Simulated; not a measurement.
## YAu: a fit and a missing row

YAu, Pm-3m, a = 3.550 Å. The structure is a COD entry; whether it is the stable form wasn't checked. The program: PBEsol, PAW, 420 eV, Γ-centred 12×12×12 mesh on 2 atoms, Gaussian smearing 0.10 eV; no spin polarisation. Symmetry fixes shape and atoms, so the cell is only scaled; pressure is positive in compression.

```
V (Å³/atom) P (GPa)
     21.022     6.87
     21.693     3.15
     22.364    -0.01
     23.035    -2.70
     23.706        ?
```

Question: Take V0 = 22.364 Å³/atom, count pressures from its P0 = -0.01 GPa, fit the third-order Birch–Murnaghan form to the other rows, and predict the missing pressure.

Answer: With the Eulerian strain f = ½[(V0/V)^(2/3) − 1] and y = (P − P0)/[3f(1 + 2f)^(5/2)], the form is the line y = B0 + 1.5 B0 (B0′ − 4) f. Rows (f, y): 0.02106, 98.2; 0.01026, 97.6; -0.00976, 96.5. Means f = 0.007187, y = 97.433; Σ(Δf)² = 0.0004891, ΣΔfΔy = 0.02697; the slope is their ratio. y = 97.04 + 55.13 f GPa, so B0 = 97.0 GPa and B0′ = 4 + 2 × (55.13)/(3 × 97.04) = 4.38. At V = 23.706, f = -0.01905, y = 95.99 and P = -4.99 GPa. The run gave -4.98 GPa, so the fit is 0.01 GPa too low, a small miss on the scale of the series. The form still works here, 33 % of the fitted range beyond its end.

Spin–orbit coupling is left out, which can shift energies with elements as heavy as these.

Wall-clock times with 2 atoms in the input, where recorded: PBEsol single point (4 runs), 2.6 to 3.3 s each; PBEsol cell relaxation, 12 s. They ran on one thread of Arm Neoverse V2. The times give a sense of scale, and aren't a controlled comparison. The hosts were shared, and the program was a development build.
